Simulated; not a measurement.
# Two-dimensional strain map in TlCl

Level of theory: DFT PBE+D3(BJ), scalar-relativistic, plane waves, PAW. Settings: plane waves to 420 eV, k-mesh 8×8×8 (Γ-centred), Gaussian smearing 0.05 eV. Spin–orbit coupling is left out, which can shift energies with elements as heavy as these. No spin polarisation. Energies are free energies at this smearing, counted from the undisturbed cell; pressure is positive in compression.

The starting cell (as given, not relaxed at this level; it stands at 0.5 GPa):

```xyz
2
Lattice="3.8340 0.0000 0.0000 0.0000 3.8340 0.0000 0.0000 0.0000 3.8340" Properties=species:S:1:pos:R:3 pbc="T T T"
Tl    0.0000    0.0000    0.0000
Cl    1.9170    1.9170    1.9170
```

The cell is strained by p along both x and y and by q along z, fractional coordinates fixed. Points are written (p, q).

Energy above the undisturbed cell in meV/atom (a dash: not computed):

```
 p \ q  -0.030  -0.015  0.000  0.015  0.030
-0.030    20.4    14.4   10.5      ?    8.3
-0.015     9.4     5.2      ?    2.5      ?
 0.000     4.2       ?    0.0   -1.5   -4.6
 0.015     3.5    -0.1   -6.0  -13.4  -17.0
 0.030     1.8    -8.4  -15.6  -16.5  -13.6
```

Q: Fill in the withheld energies.

A: (-0.030, 0.015): 8.5; (-0.015, 0.000): 3.0; (-0.015, 0.030): 3.3; (0.000, -0.015): 1.5.

Cost: 25 of the runs behind this (PBE+D3(BJ) single point; inputs of 2 atoms) took 1.1 to 6.6 s of wall time each (median 2.4 s), on one thread (processor not recorded). The program was a development build.
